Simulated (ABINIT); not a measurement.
# HfS2 (P-3m1) in ABINIT: settings compared

One crystal, HfS2, is run at these levels: PBE, LDA; tasks: single point, relaxation of cell and atoms.

Program: ABINIT 10.8.3 (patched build). These are calculated values, not measurements. Logs are shortened: lines on timing, memory, paths and dates and some standing lists are left out, and cuts for length are marked. The log counts tension as positive stress, the text compression.

**The experiment to reproduce.**

From “Stress-Tuned Optical Transitions in Layered 1T-MX2 (M=Hf, Zr, Sn; X=S, Se) Crystals”, 2022, pmc:9565717, for a bulk crystal of HfS2: band gap 1.96 eV (indirect).

The results are compared with them further down.

### 1 The crystal as given

It takes space group P-3m1 (No. 164, trigonal). The conventional cell has a = 3.640 Å, b = 3.640 Å, c = 6.056 Å, α = 90.00°, β = 90.00°, γ = 120.00°. Around Hf (site symmetry -3m) lie 6 S at 2.54 Å. Around S (site symmetry 3m) lie 3 Hf at 2.54 Å.

The cell is a database's computed one.

### 2 Single point, PBE

run.abi reads:

```
pp_dirpath "./"
pseudos "Hf.upf, S.upf"

acell 3*1.0
rprim
     6.8779684858     0.0000000000     0.0000000000
    -3.4389842429     5.9564954351     0.0000000000
     0.0000000000     0.0000000000    11.4433545989
ntypat 2
znucl 72 16
natom 3
typat 1 2 2
xcart
     0.0000000000     0.0000000000     0.0000000000
    -0.0000000002     2.1013610942     1.4294031071
     1.8198320902     1.0506805469     4.6261593629 Angstrom

ecut 25.0

kptopt 1
ngkpt 6 6 4
nshiftk 1
shiftk 0.0 0.0 0.0

ixc 11

nband 16
occopt 3
tsmear 0.00183747

nstep 100
tolvrs 1.0e-10

iomode 3
prtwf 0
prtden 0
prteig 0
prtebands 0
```

Potentials or basis: PseudoDojo NC SR PBE v0.4.1 standard.

Run with:

```console
$ abinit run.abi > log 2>&1
```

run.abo:

```text
.Version 10.8.3 of ABINIT
 Symmetries : space group P-3 m 1 (#164); Bravais hP (primitive hexag.)
================================================================================
 Values of the parameters that define the memory need of the present run
     intxc =       0    ionmov =       0      iscf =       7    lmnmax =       8
     lnmax =       8     mgfft =      54  mpssoang =       4    mqgrid =    3001
     natom =       3  nloc_mem =       1    nspden =       1   nspinor =       1
    nsppol =       1      nsym =      12    n1xccc =    2501    ntypat =       2
    occopt =       3   xclevel =       2
       mpw =        2820          nfft =       55296          nkpt =          24
================================================================================
================================================================================

--------------------------------------------------------------------------------
------------- Echo of variables that govern the present computation ------------
--------------------------------------------------------------------------------
 -outvars: echo values of preprocessed input variables --------
            acell      1.0000000000E+00  1.0000000000E+00  1.0000000000E+00 Bohr
              amu      1.78490000E+02  3.20660000E+01
             ecut      2.50000000E+01 Hartree
              ixc          11
         kptrlatt        6    0    0      0    6    0      0    0    4
          kptrlen      4.12678109E+01
            natom           3
            nband          16
            ngfft          32      32      54
             nkpt          24
            nstep         100
             nsym          12
           ntypat           2
           occopt           3
           prtden           0
        prtebands           0
           prteig           0
            prtwf           0
            rprim      6.8779684858E+00  0.0000000000E+00  0.0000000000E+00
                      -3.4389842429E+00  5.9564954351E+00  0.0000000000E+00
                       0.0000000000E+00  0.0000000000E+00  1.1443354599E+01
          spgroup         164
           tolvrs      1.00000000E-10
           tsmear      1.83747000E-03 Hartree
            typat      1  2  2
           xangst      0.0000000000E+00  0.0000000000E+00  0.0000000000E+00
                      -6.7347316197E-17  2.1013610926E+00  1.4294031051E+00
                       1.8198320888E+00  1.0506805463E+00  4.6261593609E+00
            xcart      0.0000000000E+00  0.0000000000E+00  0.0000000000E+00
                      -1.2726798293E-16  3.9709969567E+00  2.7011803921E+00
                       3.4389842429E+00  1.9854984784E+00  8.7421742068E+00
             xred      0.0000000000E+00  0.0000000000E+00  0.0000000000E+00
                       3.3333333333E-01  6.6666666667E-01  2.3604794982E-01
                       6.6666666667E-01  3.3333333333E-01  7.6395205018E-01
            znucl       72.00000   16.00000

================================================================================

 chkinp: Checking input parameters for consistency.

================================================================================
== DATASET  1 ==================================================================

--- !DatasetInfo
iteration_state: {dtset: 1, }
dimensions: {natom: 3, nkpt: 24, mband: 16, nsppol: 1, nspinor: 1, nspden: 1, mpw: 2820, }
cutoff_energies: {ecut:  25.0, pawecutdg:  -1.0, }
electrons: {nelect:   2.40000000E+01, charge:   0.00000000E+00, occopt:   3.00000000E+00, tsmear:   1.83747000E-03, }
meta: {optdriver: 0, ionmov: 0, optcell: 0, iscf: 7, paral_kgb: 0, }
...

 Exchange-correlation functional for the present dataset will be:
  GGA: Perdew-Burke-Ernzerhof functional - ixc=11
  J.P.Perdew, K.Burke, M.Ernzerhof, PRL 77, 3865 (1996)

 Real(R)+Recip(G) space primitive vectors, cartesian coordinates (Bohr,Bohr^-1):
 R(1)=  6.8779685  0.0000000  0.0000000  G(1)=  0.1453918  0.0839420  0.0000000
 R(2)= -3.4389842  5.9564954  0.0000000  G(2)=  0.0000000  0.1678840  0.0000000
 R(3)=  0.0000000  0.0000000 11.4433546  G(3)=  0.0000000  0.0000000  0.0873870
 Unit cell volume ucvol=  4.6881808E+02 bohr^3
 Angles (23,13,12)=  9.00000000E+01  9.00000000E+01  1.20000000E+02 degrees

 getcut: wavevector=  0.0000  0.0000  0.0000  ngfft=  32  32  54
         ecut(hartree)=     25.000   => boxcut(ratio)=   2.06707

--- Pseudopotential description ------------------------------------------------
- pspini: atom type   1  psp file is ./Hf.upf
12 -101130 3 -1 1656                          pspcod,pspxc,lmax,lloc,mmax
     nproj     2     2     2     2

- pspini: atom type   2  psp file is ./S.upf
12 -101130 2 -1 1146                          pspcod,pspxc,lmax,lloc,mmax
     nproj     2     2     2     0

   9.59537354E+02                                ecore*ucvol(ha*bohr**3)
--------------------------------------------------------------------------------

================================================================================

--- !BeginCycle
iteration_state: {dtset: 1, }
solver: {iscf: 7, nstep: 100, nline: 4, wfoptalg: 0, }
tolerances: {tolvrs: 1.00E-10, }
...

     iter   Etot(hartree)      deltaE(h)  residm     vres2
 ETOT  1  -78.584811090870    -7.858E+01 5.981E-02 1.715E+02
 ETOT  2  -78.627838615167    -4.303E-02 1.163E-02 1.716E+02
 ETOT  3  -78.659470600008    -3.163E-02 1.850E-03 1.069E+00
 ETOT  4  -78.659665996211    -1.954E-04 1.365E-03 9.452E-02
 ETOT  5  -78.659676105444    -1.011E-05 1.679E-03 4.344E-03
 ETOT  6  -78.659676367042    -2.616E-07 1.463E-03 8.415E-04
 ETOT  7  -78.659676427926    -6.088E-08 1.439E-03 2.397E-05
 ETOT  8  -78.659676429162    -1.236E-09 8.879E-04 1.591E-06
 ETOT  9  -78.659676429264    -1.025E-10 7.750E-04 3.187E-08
 ETOT 10  -78.659676429266    -2.430E-12 3.948E-04 2.893E-10
 ETOT 11  -78.659676429267    -8.100E-13 3.276E-04 1.336E-11

 At SCF step   11       vres2   =  1.34E-11 < tolvrs=  1.00E-10 =>converged.

 Cartesian components of stress tensor (hartree/bohr^3)
  sigma(1 1)= -4.67679715E-05  sigma(3 2)=  0.00000000E+00
  sigma(2 2)= -4.67679715E-05  sigma(3 1)=  0.00000000E+00
  sigma(3 3)= -6.95219829E-05  sigma(2 1)=  0.00000000E+00

--- !ResultsGS
iteration_state: {dtset: 1, }
comment   : Summary of ground state results
lattice_vectors:
- [  6.8779685,   0.0000000,   0.0000000, ]
- [ -3.4389842,   5.9564954,   0.0000000, ]
- [  0.0000000,   0.0000000,  11.4433546, ]
lattice_lengths: [   6.87797,    6.87797,   11.44335, ]
lattice_angles: [ 90.000,  90.000, 120.000, ] # degrees, (23, 13, 12)
lattice_volume:   4.6881808E+02
convergence: {deltae: -8.100E-13, res2:  1.336E-11, residm:  3.276E-04, diffor: null, }
etotal    :  -7.86596764E+01
entropy   :   0.00000000E+00
fermie    :   1.83748858E-01
cartesian_stress_tensor: # hartree/bohr^3
- [ -4.67679715E-05,   0.00000000E+00,   0.00000000E+00, ]
- [  0.00000000E+00,  -4.67679715E-05,   0.00000000E+00, ]
- [  0.00000000E+00,   0.00000000E+00,  -6.95219829E-05, ]
pressure_GPa:   1.5991E+00
xred      :
- [  0.0000E+00,   0.0000E+00,   0.0000E+00, Hf]
- [  3.3333E-01,   6.6667E-01,   2.3605E-01,  S]
- [  6.6667E-01,   3.3333E-01,   7.6395E-01,  S]
cartesian_forces: # hartree/bohr
- [ -2.60992300E-29,  -1.50683975E-29,  -0.00000000E+00, ]
- [  1.30496150E-29,  -3.76709937E-29,   3.66929821E-03, ]
- [  1.30496150E-29,   5.27393912E-29,  -3.66929821E-03, ]
force_length_stats: {min:   3.01367949E-29, max:   3.66929821E-03, mean:   2.44619880E-03, }
...

 Integrated electronic density in atomic spheres:
 ------------------------------------------------
 Atom  Sphere_radius  Integrated_density
    1        2.00000          8.32578215
    2        2.00000          3.95913819
    3        2.00000          3.95913819
================================================================================

 ----iterations are completed or convergence reached----

 Mean square residual over all n,k,spin=   14.239E-07; max=  32.764E-05
 reduced coordinates (array xred) for    3 atoms
       0.000000000000      0.000000000000      0.000000000000
       0.333333333333      0.666666666667      0.236047949815
       0.666666666667      0.333333333333      0.763952050185
 rms dE/dt=  1.9794E-02; max dE/dt=  4.1989E-02; dE/dt below (all hartree)
    1       0.000000000000      0.000000000000      0.000000000000
    2      -0.000000000000      0.000000000000     -0.041989080506
    3      -0.000000000000     -0.000000000000      0.041989080506

 cartesian coordinates (angstrom) at end:
    1      0.00000000000000     0.00000000000000     0.00000000000000
    2     -0.00000000000000     2.10136109264286     1.42940310505588
    3      1.81983208876259     1.05068054632143     4.62615936085588

 cartesian forces (hartree/bohr) at end:
    1     -0.00000000000000    -0.00000000000000    -0.00000000000000
    2      0.00000000000000    -0.00000000000000     0.00366929820649
    3      0.00000000000000     0.00000000000000    -0.00366929820649
 frms,max,avg= 1.7297238E-03 3.6692982E-03   0.000E+00  0.000E+00  0.000E+00 h/b

 cartesian forces (eV/Angstrom) at end:
    1     -0.00000000000000    -0.00000000000000    -0.00000000000000
    2      0.00000000000000    -0.00000000000000     0.18868290009310
    3      0.00000000000000     0.00000000000000    -0.18868290009310
 frms,max,avg= 8.8945972E-02 1.8868290E-01   0.000E+00  0.000E+00  0.000E+00 e/A
 length scales=  1.000000000000  1.000000000000  1.000000000000 bohr
              =  0.529177210544  0.529177210544  0.529177210544 angstroms
 Fermi (or HOMO) energy (hartree) =   0.18375   Average Vxc (hartree)=  -0.35348
 Eigenvalues (hartree) for nkpt=  24  k points:
 kpt#   1, nband= 16, wtk=  0.00694, kpt=  0.0000  0.0000  0.0000 (reduced coord)
  -2.11692   -0.96467   -0.96059   -0.96059   -0.31562   -0.25482   -0.00497    0.06066
   0.06066    0.15940    0.16026    0.16026    0.23672    0.23672    0.26177    0.36495
      occupation numbers for kpt#   1
   2.00000    2.00000    2.00000    2.00000    2.00000    2.00000    2.00000    2.00000
   2.00000    2.00000    1.99999    1.99999    0.00000    0.00000    0.00000    0.00000
 prteigrs : prtvol=0 or 1, do not print more k-points.

--- !EnergyTerms
iteration_state     : {dtset: 1, }
comment             : Components of total free energy in Hartree
kinetic             :  2.21194956213621E+01
hartree             :  1.85242021767035E+01
xc                  : -2.06278020052772E+01
Ewald energy        : -4.65583702172846E+01
psp_core            :  2.04671576845084E+00
local_psp           : -5.99425651273518E+01
non_local_psp       :  5.77864737343139E+00
internal            : -7.86596764099658E+01
'-kT*entropy'       : -1.93014707150252E-08
total_energy        : -7.86596764292673E+01
total_energy_eV     : -2.14043883730068E+03
band_energy         : -1.02172011029965E+01
...

 Cartesian components of stress tensor (hartree/bohr^3)
  sigma(1 1)= -4.67679715E-05  sigma(3 2)=  0.00000000E+00
  sigma(2 2)= -4.67679715E-05  sigma(3 1)=  0.00000000E+00
  sigma(3 3)= -6.95219829E-05  sigma(2 1)=  0.00000000E+00

-Cartesian components of stress tensor (GPa)         [Pressure=  1.5991E+00 GPa]
- sigma(1 1)= -1.37596123E+00  sigma(3 2)=  0.00000000E+00
- sigma(2 2)= -1.37596123E+00  sigma(3 1)=  0.00000000E+00
- sigma(3 3)= -2.04540736E+00  sigma(2 1)=  0.00000000E+00

== END DATASET(S) ==============================================================
================================================================================

 -outvars: echo values of variables after computation  --------
            acell      1.0000000000E+00  1.0000000000E+00  1.0000000000E+00 Bohr
           etotal     -7.8659676429E+01
            fcart     -2.6099230015E-29 -1.5068397475E-29 -0.0000000000E+00
                       1.3049615007E-29 -3.7670993687E-29  3.6692982065E-03
                       1.3049615007E-29  5.2739391161E-29 -3.6692982065E-03
            rprim      6.8779684858E+00  0.0000000000E+00  0.0000000000E+00
                      -3.4389842429E+00  5.9564954351E+00  0.0000000000E+00
                       0.0000000000E+00  0.0000000000E+00  1.1443354599E+01
           strten     -4.6767971505E-05 -4.6767971459E-05 -6.9521982942E-05
                       0.0000000000E+00  0.0000000000E+00  0.0000000000E+00
           xangst      0.0000000000E+00  0.0000000000E+00  0.0000000000E+00
                      -6.7347316197E-17  2.1013610926E+00  1.4294031051E+00
                       1.8198320888E+00  1.0506805463E+00  4.6261593609E+00
             xred      0.0000000000E+00  0.0000000000E+00  0.0000000000E+00
                       3.3333333333E-01  6.6666666667E-01  2.3604794982E-01
                       6.6666666667E-01  3.3333333333E-01  7.6395205018E-01
 Calculation completed.
```

Run time: 39 s. Hardware: 1 thread of Arm Neoverse V1, shared host; peak memory 0.08 GiB.

Results:

```
Free energy                                           : -2140.4388 eV
Largest force                                         : 0.189 eV/Å
Band gap on the k mesh                                : 1.24 eV, indirect (least direct gap 2.00 eV)
Valence electrons inside the program's atomic spheres : Hf 8.33; S 3.96
```

Forces in eV/Å, atoms in the order of the input:
```
Hf   0.000  0.000  0.000
S    0.000  0.000  0.189
S    0.000  0.000 -0.189
```

Caveat: the cutoff is too short for stress, so the log's stress isn't used; spin-orbit coupling is left out, which moves the levels of the heavy elements; this functional lacks dispersion, which binds the layers, so the pressure and a relaxed spacing across them are unreliable.

### 3 Relaxation of cell and atoms, LDA

run.abi reads:

```
# Pseudopotentials
pp_dirpath "./"
pseudos "Hf.upf, S.upf"

# Structure
acell 3.63966418 3.63966418 6.05556247 Angstrom
rprim
     1.0000000000     0.0000000000     0.0000000000
    -0.5000000000     0.8660254038     0.0000000000
     0.0000000000     0.0000000000     1.0000000000
ntypat 2
znucl 72 16
natom 3
typat 1 2 2
chkprim 0
chksymtnons 0
tolsym 1.0e-6
xred
            0.0            0.0            0.0
            1/3            2/3   0.2360479500
            2/3            1/3   0.7639520500

# Plane-wave basis
ecut 25.0
ecutsm 0.5

# k points
kptopt 1
ngkpt 6 6 4
nshiftk 1
shiftk 0.0 0.0 0.0

# Exchange and correlation
ixc 7

# Bands and occupations
nband 16
occopt 3
tsmear 0.00183747

# SCF cycle
nstep 80
tolvrs 1.0e-12

# Output
iomode 3
prteig 0
prtebands 0
prtwf 0
prtden 0

# Relaxation
ionmov 22
optcell 2
ntime 50
tolmxf 2.0e-5
dilatmx 1.08
```

Potentials or basis: PseudoDojo NC SR LDA v0.4.1 standard.

Run with:

```console
$ abinit run.abi > log 2>&1
```

Run time: 11 min. Hardware: 1 thread of Arm Neoverse V1, shared host; peak memory 0.09 GiB.

It converged, with:

```yaml
Free_energy: -2142.6394 eV
Band_gap_on_the_k_mesh: 0.62 eV, indirect (least direct gap 1.60 eV)
```

Caveat: the cutoff is too short for stress, so the log's stress isn't used; spin-orbit coupling is left out, which moves the levels of the heavy elements. A k mesh can miss the band edges.

### 4 Single point, LDA (cell relaxed)

run.abi reads:

```
pp_dirpath "./"
pseudos "Hf.upf, S.upf"

acell 6.718003245 6.7180032526 10.7154031262
rprim
     1.0000000000     0.0000000000     0.0000000000
    -0.4999999994     0.8660254041     0.0000000000
     0.0000000000     0.0000000000     1.0000000000
ntypat 2
znucl 72 16
natom 3
typat 1 2 2
xred
     0.0000000000     0.0000000000     0.0000000000
     0.3333333300     0.6666666700     0.2536064700
     0.6666666700     0.3333333300     0.7463935300
chkprim 0
chksymtnons 0
tolsym 1.0e-6

ecut 680.284656 eV

kptopt 1
ngkpt 6 6 4
nshiftk 1
shiftk 0.0 0.0 0.0

ixc 7

nband 16
occopt 3
tsmear 0.00183747

nstep 100
tolvrs 1.0e-10

iomode 3
prtwf 0
prtden 0
prteig 0
prtebands 0
enunit 2
prtvol 2
```

Run with:

```console
$ abinit run.abi > log 2>&1
```

Run time: 32 s. Hardware: 1 thread of Arm Neoverse V1, shared host; peak memory 0.07 GiB.

The run converged. Its results:

* Free energy: -2142.6406 eV
* Band gap on the k mesh: 0.62 eV, indirect (least direct gap 1.60 eV)
* Valence electrons inside the program's atomic spheres: Hf 8.38; S 3.96

Levels at points of the mesh, in eV from the valence-band top:
| k point | band 8 | band 9 | band 10 | band 11 | band 12 | band 13 | band 14 | band 15 | band 16 |
| --- | --- | --- | --- | --- | --- | --- | --- | --- | --- |
| (0.00, 0.00, 0.00) | -3.09 | -3.09 | -0.17 | -0.17 | 0.00 | 1.69 | 1.69 | 2.25 | 5.20 |
| (0.50, 0.00, 0.00) | -3.12 | -2.97 | -2.76 | -2.41 | -1.57 | 0.82 | 3.95 | 4.04 | 6.03 |
| (0.00, 0.00, 0.50) | -3.03 | -3.03 | -2.36 | -0.38 | -0.38 | 1.62 | 1.62 | 2.64 | 5.83 |
| (0.50, 0.00, 0.50) | -4.00 | -3.00 | -2.74 | -1.17 | -0.98 | 0.62 | 3.93 | 4.09 | 5.25 |

Caveat: the cutoff is too short for stress, so the log's stress isn't used; spin-orbit coupling is left out, which moves the levels of the heavy elements. A k mesh can miss the band edges.

### 5 The runs side by side

```tsv
task	level	potentials or basis	cell	cell freedom (optcell)	optimiser (ionmov)	cutoff smearing ecutsm (Ha)	force stop (Ha/bohr)	gap on the mesh (eV)
single point	PBE	PseudoDojo NC SR PBE v0.4.1 standard	as given	-	-	-	-	1.24
relaxation of cell and atoms	LDA	PseudoDojo NC SR LDA v0.4.1 standard	relaxed	2	22	0.5	2e-05	0.62
single point	LDA	PseudoDojo NC SR LDA v0.4.1 standard	cell relaxed	-	-	-	-	0.62
```

Alike in all rows: no spin polarisation; k mesh 6 × 6 × 4; cutoff (eV) 680; smearing fermi-dirac 0.05 eV.

Caveats: spin-orbit coupling is left out, which moves the levels of the heavy elements; this functional lacks dispersion, which binds the layers, so the pressure and a relaxed spacing across them are unreliable (some runs).

Total energies depend on the potentials used, so only differences within one code and one set of settings carry meaning.

### 6 Against experiment

Step 2. Measured gap of HfS2: 1.96 eV (indirect; quoted in “Stress-Tuned Optical Transitions in Layered 1T-MX2 (M=Hf, Zr, Sn; X=S, Se) Crystals”, 2022, pmc:9565717). This calculation gives 1.24 eV (-0.72 eV). Spin-orbit coupling on Hf is left out. The value is that of PBE on a finite k mesh, which can miss the band edges, without temperature or zero-point motion. Semilocal functionals fall short of measured gaps as a rule. The cell is a database's relaxed one, not the measured one, which moves gaps too.
